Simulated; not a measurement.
**HfZn₂: do energies and stresses tell the same story?**

Method: DFT PBEsol, scalar-relativistic, plane waves, PAW.

Cutoff 420 eV; k points 8×8×8 on the computed 6-atom cell (Γ-centred); Gaussian smearing, width 0.10 eV; no spin polarisation.

Relaxed cell: Fd-3m, a = 7.233 Å, b = 7.233 Å, c = 7.233 Å, α = 90.00°, β = 90.00°, γ = 90.00°, 6 atoms in the primitive cell. Whether it is the stable form of this composition wasn't checked.

Energies at zero smearing and pressures from the stress tensor, at volumes with shape and atoms relaxed:
```json
{"V (Å³/atom)": "14.821", "E − E(first) (meV/atom)": "0.00", "P (GPa)": "8.80"}
{"V (Å³/atom)": "15.294", "E − E(first) (meV/atom)": "-18.76", "P (GPa)": "4.05"}
{"V (Å³/atom)": "15.767", "E − E(first) (meV/atom)": "-24.59", "P (GPa)": "0.00"}
{"V (Å³/atom)": "16.240", "E − E(first) (meV/atom)": "-19.38", "P (GPa)": "-3.45"}
{"V (Å³/atom)": "16.713", "E − E(first) (meV/atom)": "-4.78", "P (GPa)": "-6.38"}
```

Task: Check P = −dE/dV between neighbouring volumes, and get the bulk modulus from the pressures alone.

Result: With 1 eV/Å³ = 160.2 GPa:
| middle V (Å³/atom) | −ΔE/ΔV (GPa) | mean P (GPa) |
| --- | --- | --- |
| 15.058 | 6.356 | 6.425 |
| 15.531 | 1.974 | 2.024 |
| 16.004 | -1.766 | -1.724 |
| 16.477 | -4.944 | -4.913 |

The two differ by 0.07 GPa at most. The mean of two end pressures misses the average over a step by about ΔV² P″/12, up to 0.06 GPa here; with that taken off 0.01 GPa remains. Around V = 15.767 Å³/atom, the two neighbours give B = −V ΔP/ΔV = 15.767 × 7.49 / 0.946 = 124.9 GPa, against B0 = 124.2 GPa from the Birch–Murnaghan fit of the energies.

Spin–orbit coupling is left out, which can shift energies with elements as heavy as these.

Wall times with 6 atoms in the input, where recorded: PBEsol single point (5 runs), 12 to 80 s each; PBEsol cell relaxation, 71 s. They ran on one thread of Arm Neoverse V1. Launch command: `dft run input.yaml --threads 1 --pin off --max-ram 2560MiB --backend cpu --events-out ev --progress --plain --runs-dir out`. Each time covers all that its run computed. The hosts were shared, so the times are rough. The program was a development build.
